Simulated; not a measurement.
Ni: the effect of functional

Crystal: Ni.

```xyz
1
Lattice="0.0000 1.7021 1.7021 1.7021 0.0000 1.7021 1.7021 1.7021 0.0000" Properties=species:S:1:pos:R:3 pbc="T T T"
Ni    0.0000    0.0000    0.0000
```

The cell isn't the ideal one: volume scaled by 0.94.

Alike in all runs:

```yaml
Program: an electronic-structure code
Task: single point
Potentials_or_basis: all-electron LAPW, scalar-relativistic
Cutoff: 336 eV (chosen from the basis error)
Basis_error_allowed: 0.001 eV/atom
k_mesh: 13 × 13 × 13
Occupations: fermi-dirac, width 0.05 eV
Spin: collinear spin, ferromagnetic start
Starting_moments: "[1.0] μB"
```

| functional | pressure (GPa) | moment (μB) |
| --- | --- | --- |
| LDA | 4.6 | 0.62 |
| PBEsol | ? | ? |
| r2SCAN | 15.8 | 0.67 |

Task: What does the run with functional PBEsol give?

Result: Pressure 13.4 GPa; moment 0.62 μB.

Timing: 3 timed runs behind this needed 6.8 to 16 s of wall time each, on 2 threads of Intel Xeon Platinum 8488C (Sapphire Rapids). The hosts were shared, so the times are rough. The program was a development build.
